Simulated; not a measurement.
# Relativity in MgTl

```
CELL_PARAMETERS angstrom
3.63780 0.00000 0.00000
0.00000 3.63780 0.00000
0.00000 0.00000 3.63780
ATOMIC_POSITIONS crystal
Mg 0.00000 0.00000 0.00000
Tl 0.50000 0.50000 0.50000
```

Atom numbers follow the list: Mg1, Tl2.

The conventional cell has a = 3.638 Å, b = 3.638 Å, c = 3.638 Å, α = 90.00°, β = 90.00°, γ = 90.00°. Around Mg (atom 1) lie 8 Tl at 3.15 Å. Tl (atom 2) is surrounded by 8 Mg at 3.15 Å.

The cell is the one relaxed in the Materials Project (mp-11498), not relaxed further here; entries there can be hypothetical.

One fixed cell is solved with PBE by PAW with the default files under different relativistic treatments. Pressure is positive in compression.

Numerical set-up: a Γ-centred 11×11×11 k mesh, Fermi–Dirac smearing of 0.08 eV, cutoff 420 eV, no spin polarisation.

**Question.** One of the runs gave P (GPa) = 1.75, lowest level at Γ above −25 eV, from the valence-band top or, without a gap, the Fermi level (eV) = -11.79. Which setting was it?
A. scalar-relativistic
B. with spin–orbit coupling

**Answer.** A. The full set:
```tsv
setting	P (GPa)	lowest level at Γ above −25 eV, from the valence-band top or, without a gap, the Fermi level (eV)
scalar-relativistic	1.75	-11.79
with spin–orbit coupling	1.07	-12.79
```

Of two timed runs behind this (inputs of 2 atoms), the shorter took 11 s of wall time and the longer 23 s, on one thread of Intel Xeon 6975P-C (Granite Rapids), where recorded. Launch command: `dft run input.yaml --threads 1 --pin off --max-ram 2048MiB --backend cpu --events-out ev --progress --plain --runs-dir out`. Some hosts were shared, and the program was a development build.
